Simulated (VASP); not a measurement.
Input of a VASP 6.6.1 run:

The input INCAR:

```
SYSTEM = Na2S
PREC = Accurate ; ENCUT = 520
EDIFF = 1E-6 ; ISMEAR = -1
SIGMA = 0.02 ; LREAL = .FALSE.
LASPH = .TRUE. ; NELM = 100
ALGO = Normal ; ISIF = 2
LWAVE = .FALSE. ; LCHARG = .FALSE.
GGA = PE ; NBANDS = 17
```

KPOINTS

```
Automatic mesh
0
G
  8 8 8
  0 0 0
```

File POSCAR:

```
Na2S
1.0
    0.0000000000      3.2630000000      3.2630000000
    3.2630000000      0.0000000000      3.2630000000
    3.2630000000      3.2630000000      0.0000000000
Na S
2 1
Direct
    0.2622586577      0.2622586577      0.2377413423
    0.7500000000      0.7500000000      0.7500000000
    0.0000000000      0.0000000000      0.0000000000
```

Potentials or basis: VASP PAW PBE potentials, release 64 (Na_pv, S).

Launch:

```sh
$ cat potpaw_PBE.64/Na_pv/POTCAR potpaw_PBE.64/S/POTCAR > POTCAR
$ mpirun -np 1 vasp_std > vasp.out
```

Task: Predict the band gap on the k mesh.

Result: 2.48 eV, direct.

Task: Estimate the largest force.

Result: 0.180 eV/Å.

Task: Estimate the pressure.

Result: 0.6 GPa.

Stress tensor (GPa, compression positive):
```
 0.62 -0.27  0.00
-0.27  0.62  0.00
 0.00  0.00  0.62
```

A k mesh can miss the band edges.

Cost: the PBE single point behind this (3 atoms in its input) took 1.9 min of wall time on one MPI rank of Intel Xeon Platinum 8259CL (Skylake/Cascade Lake). The host was shared with other jobs.
